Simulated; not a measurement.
A plane-wave DFT run (scalar-relativistic PAW potentials unless the input names others): input and command.

```yaml
crystal:
  lattice:
    - [0.0, 2.49145848, 2.49145848]
    - [2.49145848, 0.0, 2.49145848]
    - [2.49145848, 2.49145848, 0.0]
  atoms:
    - { symbol: Sc, position: [0.5, 0.5, 0.5] }
    - { symbol: S, position: [0.0, 0.0, 0.0] }
basis:
  ecutwfc: 420
kpoints:
  mp_grid: { grid: [14, 14, 14] }
hamiltonian:
  xc: pbe
scf:
  occupations: { method: gaussian, width: 0.1 }
  lower_state_search: standard
output:
  forces: true
  eigenvalues: true
  stress: true
```

```bash
dft run input.yaml --threads 1 --pin off --max-ram 1331MiB --backend cpu --events-out ev --progress --plain --runs-dir out
```

Abridged log:
```
Basis set: ecut = 420 eV, 609 PW (Γ), exchange–correlation on 48×48×48 points (8 copies of the dense FFT grid, shifted against one another)
Bands: 13, of which v1, the nominal top of the filled ones, is band 9 counted from 1 (8 counted from 0)
Symmetry: 48 space group operations
k-points: 104 of 2744
SCF iter   1: F=—  HF=-3041.415164 eV  |F-HF|=—  |Δ(HF+E_count)|=         —  Δρ=1.43e-3  dr2=6.40e-4  ethr=1.77e-3  ⟨swp⟩=5.6  Hψ=16257  notcnv=0  defer=1
automatic band count: the SCF goes on with 17 bands, as 13 were too few: the levels above may hold too much charge
SCF iter   2: F=—  HF=-3041.413581 eV  |F-HF|=—  |Δ(HF+E_count)|=   1.58e-3  Δρ=9.34e-4  dr2=3.56e-4  ethr=3.76e-6  ⟨swp⟩=2.1  Hψ=3028  notcnv=0
SCF iter   3: F=—  HF=-3041.413582 eV  |F-HF|=—  |Δ(HF+E_count)|=   7.04e-7  Δρ=3.53e-4  dr2=3.80e-5  ethr=2.10e-6  ⟨swp⟩=2.0  Hψ=1828  notcnv=0
SCF iter   4: F=—  HF=-3041.413573 eV  |F-HF|=—  |Δ(HF+E_count)|=   9.01e-6  Δρ=2.03e-4  dr2=1.22e-5  ethr=2.24e-7  ⟨swp⟩=2.2  Hψ=1807  notcnv=0
SCF iter   5: F=—  HF=-3041.413569 eV  |F-HF|=—  |Δ(HF+E_count)|=   4.08e-6  Δρ=5.33e-5  dr2=8.82e-7  ethr=7.19e-8  ⟨swp⟩=2.8  Hψ=2407  notcnv=0
SCF iter   6: F=-3041.413569 eV  HF=-3041.413569 eV  |F-HF|=1.73e-8  |Δ(HF+E_count)|=   2.49e-7  Δρ=9.24e-6  dr2=2.37e-8  ethr=5.88e-10  ⟨swp⟩=5.0  Hψ=7659  notcnv=0
SCF 1 converged in 6 iterations: F = -3041.413569 eV  dr2 = 2.37e-8
SCF converged after 6 iterations
Free energy (F): -3041.413569 eV
Harris-Foulkes:  -3041.413569 eV  (|F-HF|=1.73e-8)
Internal energy: -3041.407314 eV  (E = F + TS)
E sigma→0 (E₀):  -3041.410441 eV
Entropy (-TS):   -0.006255 eV (-3.128 meV/atom)
Fermi energy:    14.063086 eV
--- Forces (eV/Å), atoms counted from 1 ---
  atom   1  Sc     0.00000000     0.00000000     0.00000000
  atom   2  S      0.00000000     0.00000000     0.00000000
--- Stress (GPa, compression-positive) ---
       18.440959       0.000000       0.000000
        0.000000      18.440959       0.000000
        0.000000       0.000000      18.440959
  P = ⅓ Tr σ = 18.4410 GPa (184.410 kbar)
```

Apart from outputs and empty bands, the input differs from a reference run on usual settings in scf.lower_state_search: not typed → "standard". The reference, at the same geometry (not necessarily relaxed), gave pressure 18.44 GPa, largest force 0.000 eV/Å, no gap on the mesh. This run converged in 6 SCF iterations (reference: 6) with an energy at zero smearing within 0.01 meV/atom of the reference's, pressure 18.44 GPa, largest force 0.000 eV/Å, no gap on the mesh.

Run times: of two timed runs behind this (inputs of 2 atoms), the shorter needed 6.1 s of wall time and the longer 6.3 s, on one thread (processor not recorded). For example: PBE single point, 6.3 s. The program was a development build.
